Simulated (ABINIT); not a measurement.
TaN:

```
Ta N
1.0
     0.00000    2.21132    2.21132
     2.21132    0.00000    2.21132
     2.21132    2.21132    0.00000
Ta N
1 1
Direct
  0.50000 0.50000 0.50000
  0.00000 0.00000 0.00000
```

The cell comes from a database or a generator and needn't be the stable form of this composition.

| Property | Result |
| --- | --- |
| Program | ABINIT 10.8.3 (patched build) |
| Task | single point |
| Functional | PBEsol |
| Potentials or basis | PseudoDojo NC SR PBEsol v0.4.1 standard |
| Cutoff | 1143 eV |
| k mesh | 10 × 10 × 10 |
| Occupations | fermi-dirac, width 0.05 eV |
| Spin | no spin polarisation |

On this cell: pressure -11.1 GPa; largest force zero by symmetry; band gap on the k mesh none (metal or under the smearing width).

The same run follows on a disturbed copy (atoms moved at random, drawn with an rms of 0.05 Å):

```
Ta N
1.0
     0.00000    2.21132    2.21132
     2.21132    0.00000    2.21132
     2.21132    2.21132    0.00000
Ta N
1 1
Direct
  0.51353 0.48421 0.52898
  0.98710 0.98530 0.01570
```

What changes?

The energy (extrapolated to zero smearing) moves by +19.3 meV/atom; pressure -9.3 GPa; largest force 0.770 eV/Å; band gap on the k mesh none (metal or under the smearing width).

Forces on the atoms (eV/Å):
```
Ta  -0.191 -0.625 -0.407
N    0.191  0.625  0.407
```

Stress tensor (GPa, compression positive):
```
-10.45  -0.16  -0.06
 -0.16  -7.98  -0.26
 -0.06  -0.26  -9.57
```

Of two timed runs behind this (PBEsol single point; inputs of 2 atoms), the shorter needed 33 s of wall time and the longer 5.7 min, on one thread of Intel Xeon 6975P-C (Granite Rapids). Launch command: `abinit run.abi > log 2>&1`. The hosts were shared with other jobs, which can slow a run.
